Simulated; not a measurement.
A 2-atom cell of TlCl (Fm-3m) from a materials database, relaxed with r2SCAN+rVV10, was run in a plane-wave code under altered settings. All numbers are computed, without spin polarisation but where a row says otherwise.

```
Tl Cl
1.0
     0.00000    3.17998    3.17998
     3.17998    0.00000    3.17998
     3.17998    3.17998    0.00000
Tl Cl
1 1
Direct
  0.00000 0.00000 0.00000
  0.50000 0.50000 0.50000
```

The base run's other keys:
```yaml
kpoints:
  mp_grid: { grid: [6, 6, 6] }
hamiltonian:
  xc: pbe
scf:
  occupations: { method: fixed }
  n_extra_bands: 4
```

It takes 6 iterations with 1243 plane waves at 420 eV and 16 k points, and leaves a mean stress of +1.77 GPa. The gap over this mesh is 2.285 eV. It ran on 4 threads of Arm Neoverse N1, on a shared host.

Outcomes, with energy and stress as changes against the base:

| setting | outcome | ΔF (meV/atom) | Δ mean stress (GPa) | gap on the mesh (eV) | iterations | wall time |
| --- | --- | --- | --- | --- | --- | --- |
| scf.eigensolver.kind: dense | cut off | – | – | – | 5 | 66 s |
| accuracy: low | converged | 0.0 | 0.00 | 2.285 | 6 | 0.65 s |
| scf.mixing.preconditioner: resta | converged | 0.0 | 0.00 | 2.285 | 7 | 0.67 s |
| scf.convergence.dr2_threshold: 0.0001 | converged, warned | 0.0 | 0.0 | 2.285 | 6 | 0.69 s |
| scf.occupations: fermi_dirac 0.001 | converged | 0.0 | 0.00 | 2.285 | 6 | 0.65 s |
| scf.occupations: methfessel_paxton 0.001 | converged | 0.0 | 0.00 | 2.285 | 6 | 0.66 s |
| scf.n_extra_bands: 1 | converged | 0.0 | 0.00 | 2.285 | 6 | 0.6 s |
| scf.occupations: methfessel_paxton 0.2 | converged | 0.0 | 0.00 | 2.285 | 6 | 0.64 s |
| scf.occupations: cold 0.001 | converged | 0.0 | 0.00 | 2.285 | 6 | 0.68 s |
| scf.mixing.preconditioner: kerker | converged | 0.0 | 0.00 | 2.285 | 8 | 0.69 s |
| basis.ecutrho_ratio: 1 | converged, warned | -78 | -0.10 | 2.254 | 6 | 0.75 s |

A dash marks a value that wasn't obtained or can't be compared. «Cut off» means the job's short time limit, which needn't be the setting's fault. Stress is positive in compression. The base took 0.68 s.

- scf.eigensolver.kind: dense. The run had no result when its short time limit came, after 5 iterations (the base needs 6).
- scf.convergence.dr2_threshold: 0.0001. It converges in 6 iterations, as the base does. Even so loose a threshold leaves the results unchanged here, which can't be counted on. Warned: force scf threshold loose, stress scf threshold loose.
- basis.ecutrho_ratio: 1. The free energy moves by -78 meV an atom, the mean stress by -0.10 GPa and the gap on the mesh by -0.031 eV (to 2.254). A density grid this coarse aliases the density, so the change is an error. Warned: cutoff below recommended.

Within 1 meV an atom, 0.1 GPa and 0.005 eV of the base stay: accuracy: low; scf.mixing.preconditioner: resta; scf.convergence.dr2_threshold: 0.0001; scf.occupations: fermi_dirac 0.001; scf.occupations: methfessel_paxton 0.001; scf.n_extra_bands: 1; scf.occupations: methfessel_paxton 0.2; scf.occupations: cold 0.001; scf.mixing.preconditioner: kerker.

Spin-orbit coupling is left out; in compounds of Pb, Bi, Tl or Hg it can lower a gap by up to about 1 eV, split its edges or invert the bands.
